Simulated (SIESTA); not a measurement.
Here is a SIESTA 5.4.2 calculation.

The input run.py:

```python
from ase import Atoms
from ase.calculators.siesta import Siesta
from ase.units import Ry, GPa

atoms = Atoms(
    ['Cu', 'Cu', 'O', 'O'],
    cell=[
        [2.34185, -1.7113, 0.0],
        [2.34185, 1.7113, 0.0],
        [-0.8500274268, 0.0, 5.0578693947],
    ],
    scaled_positions=[
        [0.5, 0.0, 0.5],
        [0.0, 0.5, 0.0],
        [0.4184, 0.5816, 0.75],
        [0.5816, 0.4184, 0.25],
    ],
    pbc=True,
)

fdf = {
    'SCFMustConverge': False,
    'OccupationFunction': 'FD',
    'ElectronicTemperature': '0.05 eV',
    'MaxSCFIterations': '120',
    'SCF.Mixer.Method': 'Pulay',
    'SCF.Mixer.Weight': '0.25',
    'SCF.Mixer.History': '8',
    'SCF.DM.Tolerance': '5.0e-05',
    'SCF.H.Tolerance': '1.0e-03 eV',
    'WriteForces': 'true',
    'Charge.Mulliken': 'end',
    'OpticalCalculation': 'true',
    'Optical.Energy.Minimum': '0.0 eV',
    'Optical.Energy.Maximum': '40 eV',
    'Optical.Broaden': '0.1 eV',
    'Optical.Mesh': ['8 8 4'],
    'Optical.OffsetMesh': 'true',
    'Optical.PolarizationType': 'polycrystal',
}
calc = Siesta(
    label="CuO",
    command="siesta < PREFIX.fdf > PREFIX.out",
    pseudo_path="pseudos",
    pseudo_qualifier="",
    xc=('GGA', 'PBE'),
    basis_set="DZP",
    mesh_cutoff=800 * Ry,
    energy_shift=0.002 * Ry,
    kpts=[8, 8, 4],
    spin="non-polarized",
    fdf_arguments=fdf,
)
atoms.calc = calc

print(f"energy = {atoms.get_potential_energy():.6f} eV")
free = atoms.get_potential_energy(force_consistent=True)
print(f"free energy = {free:.6f} eV")
print("forces (eV/A):")
print(atoms.get_forces(apply_constraint=False).round(6))
print("stress (GPa, Voigt order, tension positive):", (atoms.get_stress() / GPa).round(4))
```

Potentials or basis: PseudoDojo 0.4 standard (PBE files), DZP (energy shift 0.002 Ry).

Launch:

```sh
$ python run.py
```

Question: Estimate the pressure.

Answer: 7.0 GPa.

Question: Predict the band gap on the k mesh.

Answer: None (metal or under the smearing width).

Dielectric function (mean over the directions given):
```tsv
energy (eV)	real part	imaginary part
0.26	0.38	57.62
0.91	-0.93	10.52
1.56	4.94	6.69
2.21	-0.71	6.86
2.86	-0.05	3.55
3.64	1.67	1.09
4.29	3.94	1.94
4.94	3.74	3.82
5.59	2.82	2.81
6.24	1.44	3.12
7.02	0.59	4.62
7.67	0.49	2.49
8.32	0.47	2.43
8.97	0.78	1.89
9.62	1.23	1.01
10.40	1.62	1.89
11.05	1.87	2.26
11.70	1.33	2.42
12.35	0.38	2.50
13.00	0.50	1.21
13.78	0.64	1.05
14.43	0.82	1.13
15.08	0.82	1.48
15.73	0.69	1.63
16.38	0.22	1.98
17.16	0.29	1.16
17.81	0.20	1.09
18.46	0.38	0.98
19.11	0.42	1.24
19.89	0.36	1.02
```

Caveat: the basis holds too few empty states to meet the f-sum rule, so the spectrum is short of weight at high energy; semicore shells carry a single zeta, which can move pressures by several GPa and volumes by a few percent; spectra need much finer meshes, so this one isn't converged; independent-particle spectra lack excitons; the intraband (Drude) part of a metal's response may be missing; the basis of atomic orbitals isn't converged, which shifts pressures, moduli and gaps; the run has no spin polarisation; semilocal functionals often make such compounds metallic where correlation or magnetic order opens a gap, which also shifts bond lengths. With open d or f shells a metallic result of PBE can be an artefact of self-interaction; +U or a hybrid may open a gap.

Time and hardware: the SIESTA run behind this (4 atoms in its input) took 83 s (wall time) on one thread of Arm Neoverse V1. The host was shared, so the time is rough.
